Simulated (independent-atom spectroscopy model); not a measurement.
Calculated for a thin film: kinematic factor at the mean atomic weight, Rutherford cross section in the laboratory frame with L'Ecuyer screening, area = atoms × cross section. Energy loss, isotope splitting and nuclear resonances are left out, resolution is ideal, and atoms about as light as the ion give no peak. Conditions: 2 MeV ⁴He ions, scattering angle 160°.

Q: Which composition gives this spectrum?

| energy (keV) | relative intensity |
| --- | --- |
| 1120 | 7.1 |
| 1643 | 100.0 |
| 1732 | 95.5 |

In this model the signal per atom, relative to the largest, is 0.0741 for the peak at 1120, 0.524 for the peak at 1643, 1.00 for the peak at 1732.

A. Al₂Ag₂Se
B. Al₂Ag₃Se₃
C. AlAgSe₂
D. Al₂Ag₃Se₄

A: C. Assignments: 1120 Al, 1643 Se, 1732 Ag. Intensity over signal per atom gives Al 7.1/0.0741 ≈ 95, Se 100.0/0.524 ≈ 190, Ag 95.5/1.00 ≈ 95, in the ratio 1 : 2 : 1.
